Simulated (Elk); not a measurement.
The system is CdF2.

```
Cd F
1.0
     0.00000    2.69400    2.69400
     2.69400    0.00000    2.69400
     2.69400    2.69400    0.00000
Cd F
1 2
Direct
  0.00000 0.00000 0.00000
  0.75000 0.75000 0.75000
  0.25000 0.25000 0.25000
```

Base run:

| Quantity | Value |
| --- | --- |
| Program | Elk 11.2.3 (patched build) |
| Functional | PBEsol |
| Potentials or basis | APW+lo |
| rgkmax | 8 |
| k mesh | 9 × 9 × 9 |
| Occupations | fermi-dirac, width 0.05 eV |
| Spin | no spin polarisation |

Its results: band gap on the k mesh 2.96 eV, indirect (least direct gap 3.42 eV).

Task: The run is repeated on the same cell with these changes: functional from PBEsol to LDA. What comes out?

Result: Band gap on the k mesh 2.82 eV, indirect (least direct gap 3.27 eV).

Not every run made on this cell is shown here.

Wall times with 3 atoms in the input: LDA band structure, 7.9 s; PBEsol band structure, 8.7 s. They ran on 8 threads of Intel Xeon Platinum 8488C (Sapphire Rapids). Each time covers all that its run computed. The hosts were shared with other jobs, which can slow a run.
